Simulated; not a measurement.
Runs of the program on AlIr. The structure is cubic, space group Pm-3m (No. 221). Conventional cell: a = 2.995 Å, b = 2.995 Å, c = 2.995 Å, α = 90.00°, β = 90.00°, γ = 90.00°. Ir (site symmetry m-3m) has 8 Al at 2.59 Å as nearest neighbours. Al (site symmetry m-3m) has 8 Ir at 2.59 Å as nearest neighbours. The cell comes from a database or a generator and needn't be the stable form of this composition.

| task | level | cell | k mesh | cutoff (eV) | points for each segment of the path | mesh quality | gap on the mesh (eV) | pressure (GPa) | V0 of scaled cells (Å³/atom) | relaxed volume (Å³/atom) | B0 (GPa) |
| --- | --- | --- | --- | --- | --- | --- | --- | --- | --- | --- | --- |
| relaxation of cell and atoms | PBEsol+D4 | relaxed | 9 × 9 × 9 | 420 | - | not flagged | none | 0.0 | - | 13.12 | - |
| equation of state | r2SCAN | as given | 9 × 9 × 9 | 500 | - | not flagged | - | - | 13.39 | - | (a) |
| band structure | r2SCAN | as given | 7 × 7 × 7 | 500 | 14 | not flagged | none | -0.6 | - | - | - |
| relaxation of cell and atoms | r2SCAN | relaxed | 9 × 9 × 9 | 500 | - | not flagged | none | 0.0 | - | (c) | - |
| relaxation of cell and atoms | B3LYP | relaxed | 5 × 5 × 5 | 420 | - | not flagged | 1.84 | - | - | 13.67 | - |
| single point | r2SCAN0 | as given | 5 × 5 × 5 | 500 | - | not flagged | 2.29 | - | - | - | - |
| relaxation of cell and atoms | BLYP | relaxed | 9 × 9 × 9 | 420 | - | not flagged | none | 0.0 | - | (b) | - |
| equation of state | PBE0 | as given | 4 × 4 × 4 | 420 | - | coarse | - | - | 13.35 | - | 258 |

Alike in all rows: potentials or basis built-in PAW; no spin polarisation; smearing fermi-dirac 0.05 eV.

**Question.** Fill in the values left out.

**Answer.** (a) 251; (b) 14.20; (c) 13.39.

Caveats: some runs use coarse meshes; the PAW data sets come from PBE, with cores solved anew for the run's functional, which leaves a small shift of forces and pressure; the plane-wave basis is chosen anew once the cell has moved, so the energies of steps on either side of that aren't comparable (some runs); the potentials were made for another functional, which shifts forces and pressure (some runs); odd divisions of the mesh miss points on the zone boundary, where band edges often lie, so the gap on the mesh can be too wide (some runs); spin-orbit coupling is left out, which moves the levels of the heavy elements (some runs); pairwise dispersion overbinds metals, which lowers pressure and volume (some runs).

A k mesh can miss the band edges, and the runs leave out spin-orbit coupling on Ir.

A gap of «none» marks a metal or a gap under the smearing width.

Not every run made on this cell is shown here.

Time and hardware: 8 timed runs behind this (inputs of 2 atoms) took 1.8 s to 2.5 min of wall time each (median 7.6 s), on 1 to 2 threads of various AMD EPYC, Arm Neoverse and Intel Xeon processors. For example: r2SCAN band structure, 1.8 s on 2 threads; BLYP cell relaxation, 2.8 s on 2 threads; r2SCAN cell relaxation, 4.3 s on 2 threads; r2SCAN0 single point, 11 s on 2 threads; B3LYP cell relaxation, 2.2 min on 2 threads; PBE0 equation of state, 2.5 min on 2 threads. The times give a sense of scale, and aren't a controlled comparison. The hosts were shared, and the program was a development build.
